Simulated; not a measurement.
# Ni3Ge (Pm-3m): a series of runs, part 2 of 2

Earlier steps stand in the parts before.

## Step 3: Density of states, PBEsol+U, collinear spin, ferromagnetic start

input.yaml

```yaml
crystal:
  lattice:
    - [3.5303341067, 0.0, 0.0]
    - [0.0, 3.5303341067, 0.0]
    - [0.0, 0.0, 3.5303341067]
  atoms:
    - { symbol: Ge, position: [0.0, 0.0, 0.0] }
    - { symbol: Ni, position: [0.5, 0.5, 0.0], spin: 1.0 }
    - { symbol: Ni, position: [0.0, 0.5, 0.5], spin: 1.0 }
    - { symbol: Ni, position: [0.5, 0.0, 0.5], spin: 1.0 }
kpoints:
  mp_grid: { grid: [8, 8, 8] }
scf:
  occupations: { method: fermi_dirac, width: 0.05 }
hamiltonian:
  xc: pbesol
  pseudopotentials: { kind: all_electron, lapw: { basis_error: 0.002 } }
  hubbard:
    sites: [{ species: Ni, l: d, u_eff: 2 }]
    double_counting: fll
    projectors: ortho-atomic
magnetization:
  spin_polarized: true
output:
  forces: true
  stress: true
  eigenvalues: true
  dos: { projected: false, de: 0.1, e_range: [-20, 6] }
  hubbard: {}
```

Potentials or basis: all-electron LAPW, scalar-relativistic.

Launch:

```console
dft run input.yaml --threads 4 --pin off --max-ram 12288MiB --backend cpu --events-out ev --progress --plain --runs-dir out
```

What it wrote:

```text
Warning: RAYON_NUM_THREADS=4 ignored (pool sized by the plan → 4); use --threads N
Ge: projections on atomic orbitals take those of the free atom 1s2 2s2 2p6 3s2 3p6 3d10 4s2 4p2, of charge +0.00 (hamiltonian.pseudopotentials.projection_atoms)
Ni: projections on atomic orbitals take those of the free atom 1s2 2s2 2p6 3s2 3p6 3d8 4s2, of charge +0.00 (hamiltonian.pseudopotentials.projection_atoms)
LAPW: plane waves up to 8.648 Å⁻¹, error target 2.0e-3 eV per atom; small_component_spin mean_spin; Ni in spheres of 1.248 Å, 18 of its electrons in bands, Dirac shells []; Ge in spheres of 1.248 Å, 22 of its electrons in bands, Dirac shells [] (how accurate: hamiltonian.pseudopotentials.lapw.basis_error, Limitations)
Engine: dft, x86_64-unknown-linux-gnu
Pseudopotentials: kind: all_electron
Pseudopotential: Ge, LAPW, valence charge 22, lapw/all_electron/scalar/gaussian/Ge, Koelling and Harmon's equation, gaussian nucleus
Pseudopotential: Ni, LAPW, valence charge 18, lapw/all_electron/scalar/gaussian/Ni, Koelling and Harmon's equation, gaussian nucleus
Functional definition: PBEsol
  exchange = pbesol_x
  correlation = pbesol_c
Crystal: 4 atoms, lattice volume = 43.999 Å³
Basis set: ecut = 284.9476705768949 eV, 461 PW (Γ), exchange–correlation at level 2
Bands: 48, of which v1, the nominal top of the filled ones, is band 38 counted from 1 (37 counted from 0)
[... 72 lines left out ...]
--- Stress (GPa, compression-positive) ---
       -1.585125       0.000000       0.000000
        0.000000      -1.585125       0.000000
        0.000000       0.000000      -1.585125
  P = ⅓ Tr σ = -1.5851 GPa (-15.851 kbar)
--- Band table (eV; the first three rows and the last of 70) ---
  k-point 0 ↑: bands = ["-144.2195", "-91.5298", "-91.5298", "-91.5298", "-82.9902", "-82.9570", "-82.9570", "-43.6287", "-43.6287", "-43.6287", "-43.5754", "-43.5754", "-43.5754", "-43.4136", "-43.4136", "-43.4136", "-5.5207", "-5.5207", "-5.5058", "-5.5058", "-5.5058", "6.7010", "13.9956", "15.0457", "15.0457", "15.5204", "15.5204", "15.5204", "17.5172", "17.5172", "17.5172", "18.3065", "18.3065", "18.3140", "18.3140", "18.3140", "18.6590", "19.0568", "19.0568", "19.0568", "23.2479", "26.2731", "26.2731", "29.8400", "29.8400", "29.8400", "32.8496", "32.8496"]
  k-point 1 ↑: bands = ["-144.2194", "-91.5299", "-91.5299", "-91.5299", "-82.9890", "-82.9580", "-82.9569", "-43.6260", "-43.6260", "-43.6251", "-43.5763", "-43.5763", "-43.5757", "-43.4178", "-43.4155", "-43.4155", "-5.5200", "-5.5167", "-5.5057", "-5.5057", "-5.5056", "6.8768", "14.0263", "14.7954", "15.1672", "15.4991", "15.4991", "15.5653", "17.1927", "17.1927", "17.4643", "17.6865", "18.3053", "18.3176", "18.3400", "18.3400", "18.5817", "19.0570", "19.5329", "19.5329", "23.7099", "26.2624", "26.9048", "29.3804", "29.4133", "29.4133", "32.1626", "32.2909"]
  k-point 2 ↑: bands = ["-144.2193", "-91.5299", "-91.5299", "-91.5299", "-82.9859", "-82.9609", "-82.9566", "-43.6189", "-43.6189", "-43.6158", "-43.5792", "-43.5792", "-43.5764", "-43.4287", "-43.4201", "-43.4201", "-5.5182", "-5.5072", "-5.5055", "-5.5055", "-5.5051", "7.3811", "13.4471", "14.5989", "15.4166", "15.4166", "15.5003", "15.6854", "16.8758", "16.8758", "17.1174", "17.3249", "18.0897", "18.1208", "18.1208", "18.2530", "18.4043", "19.0575", "20.6500", "20.6500", "24.0440", "26.2321", "27.7398", "27.9406", "27.9406", "29.8071", "30.9117", "32.6236"]
  k-point 34 ↓: bands = ["-144.2200", "-91.5299", "-91.5299", "-91.5299", "-82.9688", "-82.9688", "-82.9688", "-43.6530", "-43.6530", "-43.6530", "-43.5725", "-43.5235", "-43.5235", "-43.5235", "-43.3818", "-43.3818", "-5.5181", "-5.5181", "-5.5181", "-5.4811", "-5.4811", "10.0353", "14.9034", "14.9034", "14.9034", "15.4449", "15.4449", "15.4449", "16.7361", "16.7361", "16.7361", "17.5312", "17.5312", "17.5312", "17.8150", "17.8150", "18.7925", "18.7925", "18.7925", "18.8595", "19.8381", "23.5808", "23.5808", "23.5808", "36.5880", "36.5880", "36.5880", "39.9534"]
Occupation matrices written to <dir>
--- Occupation matrices: 3 shells (run DFT+U table (ortho-atomic); ε = 8.98e-5) ---
  Ni1 d_3D: site group D4h (4/mmm)
  Ni1 d_3D up     Tr n = 4.4671  λ = 0.873 0.873 0.876 0.911 0.934  [2× xz 0.50 (T2g 1.00) Eg(1.00) | xy 1.00 (T2g 1.00) B2g(1.00) | x2-y2 1.00 (Eg 1.00) B1g(1.00) | z2 1.00 (Eg 1.00) A1g(1.00)]
  Ni1 d_3D dn     Tr n = 4.4671  λ = 0.873 0.873 0.876 0.911 0.934  [2× xz 0.50 (T2g 1.00) Eg(1.00) | xy 1.00 (T2g 1.00) B2g(1.00) | x2-y2 1.00 (Eg 1.00) B1g(1.00) | z2 1.00 (Eg 1.00) A1g(1.00)]
  Ni2 d_3D: site group D4h (4/mmm)
  Ni2 d_3D up     Tr n = 4.4671  λ = 0.873 0.873 0.876 0.911 0.934  [2× xz 0.50 (T2g 1.00) Eg(1.00) | yz 1.00 (T2g 1.00) B2g(1.00) | z2 0.75 (Eg 1.00) B1g(1.00) | x2-y2 0.75 (Eg 1.00) A1g(1.00)]
  Ni2 d_3D dn     Tr n = 4.4671  λ = 0.873 0.873 0.876 0.911 0.934  [2× xz 0.50 (T2g 1.00) Eg(1.00) | yz 1.00 (T2g 1.00) B2g(1.00) | z2 0.75 (Eg 1.00) B1g(1.00) | x2-y2 0.75 (Eg 1.00) A1g(1.00)]
  Ni3 d_3D: site group D4h (4/mmm)
  Ni3 d_3D up     Tr n = 4.4671  λ = 0.873 0.873 0.876 0.911 0.934  [2× yz 0.50 (T2g 1.00) Eg(1.00) | xz 1.00 (T2g 1.00) B2g(1.00) | z2 0.75 (Eg 1.00) B1g(1.00) | x2-y2 0.75 (Eg 1.00) A1g(1.00)]
  Ni3 d_3D dn     Tr n = 4.4671  λ = 0.873 0.873 0.876 0.911 0.934  [2× yz 0.50 (T2g 1.00) Eg(1.00) | xz 1.00 (T2g 1.00) B2g(1.00) | z2 0.75 (Eg 1.00) B1g(1.00) | x2-y2 0.75 (Eg 1.00) A1g(1.00)]
  Tr n, λ and their labels are of the run-group-symmetrised matrices; stabiliser: 96 of 96 elements of G0×{1,Θ} (closed), max defect 2.8e-7 at τ = 1.9e-5
```

dos.tsv:

```text
# E-E_F[eV]	g_bin_mean(E)[states/eV]	N(E)	g_bin_mean_up(E)	g_bin_mean_dn(E)	N_up(E)	N_dn(E)
# format = dft-dos/2
# fermi_ev = 19.038521
# fermi_mp_grid = 8 8 8
# fermi_mp_shift = 0 0 0
# tetrahedron_fermi_ev = 19.009679
# g_bin_mean(E): the states in a bin one row spacing wide, centred on E, divided by that spacing. States that the method places at a single energy (under output.dos.method: tetrahedron, those of a tetrahedron whose four corners have one energy) are counted whole in the row whose bin holds that energy (on the edge of two bins, in the lower row). The sum of g_bin_mean over a run of rows, times the row spacing, is the number of states from half a spacing under the first of them to half a spacing over the last (a plain sum, not the trapezoid rule).
-20.000000	0.000000e0	4.200000e1	0.000000e0	0.000000e0	2.100000e1	2.100000e1
-19.900000	0.000000e0	4.200000e1	0.000000e0	0.000000e0	2.100000e1	2.100000e1
-19.800000	0.000000e0	4.200000e1	0.000000e0	0.000000e0	2.100000e1	2.100000e1
-19.700000	0.000000e0	4.200000e1	0.000000e0	0.000000e0	2.100000e1	2.100000e1
-19.600000	0.000000e0	4.200000e1	0.000000e0	0.000000e0	2.100000e1	2.100000e1
-19.500000	0.000000e0	4.200000e1	0.000000e0	0.000000e0	2.100000e1	2.100000e1
[... 253 lines left out ...]
5.900000	1.378019e0	8.266902e1	6.890097e-1	6.890097e-1	4.133451e1	4.133451e1
6.000000	1.413318e0	8.280887e1	7.066591e-1	7.066591e-1	4.140444e1	4.140444e1
```

occupations.tsv:

```text
# site	symbol	l	channel	k	occupation	cluster	real_ylm_label	real_ylm_weight	cubic_label	cubic_weight	pseudocubic_irrep	site_irrep	w_site_irrep	cell_site_irrep	w_cell_site_irrep
# projection_atom_Ge: 1s2 2s2 2p6 3s2 3p6 3d10 4s2 4p2
# projection_atom_Ni: 1s2 2s2 2p6 3s2 3p6 3d8 4s2
# site_irrep/w_site_irrep = the cluster's dominant irrep under the shell's site group (Mulliken, in the setting of the per-shell frame z, x; double-valued rows on a spinor block under rep=spin_orbital) and its weight, the cluster's purity; - without a site group
[... 42 lines left out ...]
3	Ni	2_3D	dn	2	0.876409	1	xz	1.0000	xz	1.0000	T2g	B2g	1.0000	-	-
3	Ni	2_3D	dn	3	0.910540	2	z2	0.7500	z2	0.7500	Eg	B1g	1.0000	-	-
3	Ni	2_3D	dn	4	0.933985	3	x2-y2	0.7500	x2-y2	0.7500	Eg	A1g	1.0000	-	-
# Tr n = 4.467142
```

Run time: 2.3 min. Hardware: 4 threads of Intel Xeon at 2.50GHz (Skylake/Cascade Lake), shared host; peak memory 0.8 GiB.

Results:

```yaml
Free_energy: -181117.6752 eV
Pressure: -1.6 GPa
Band_gap_on_the_k_mesh: none (metal or under the smearing width)
Net_moment: 0.00 μB per cell
Absolute_moment: 0.00 μB per cell
```

States per cell in windows of 1 eV (zero at the Fermi level; states under -8 eV left out):
| from (eV) | up | down |
| --- | --- | --- |
| -8.0 | 0.06 | 0.06 |
| -7.0 | 0.49 | 0.49 |
| -6.0 | 0.83 | 0.83 |
| -5.0 | 1.07 | 1.07 |
| -4.0 | 3.03 | 3.03 |
| -3.0 | 3.42 | 3.42 |
| -2.0 | 4.55 | 4.55 |
| -1.0 | 2.60 | 2.60 |
| 0.0 | 0.83 | 0.83 |
| 1.0 | 0.72 | 0.72 |
| 2.0 | 0.55 | 0.55 |
| 3.0 | 0.33 | 0.33 |
| 4.0 | 0.38 | 0.38 |

Caveat: the magnetic state may not be the lowest; the U is typed as a test and isn't derived for this compound; the starting moments weren't kept.
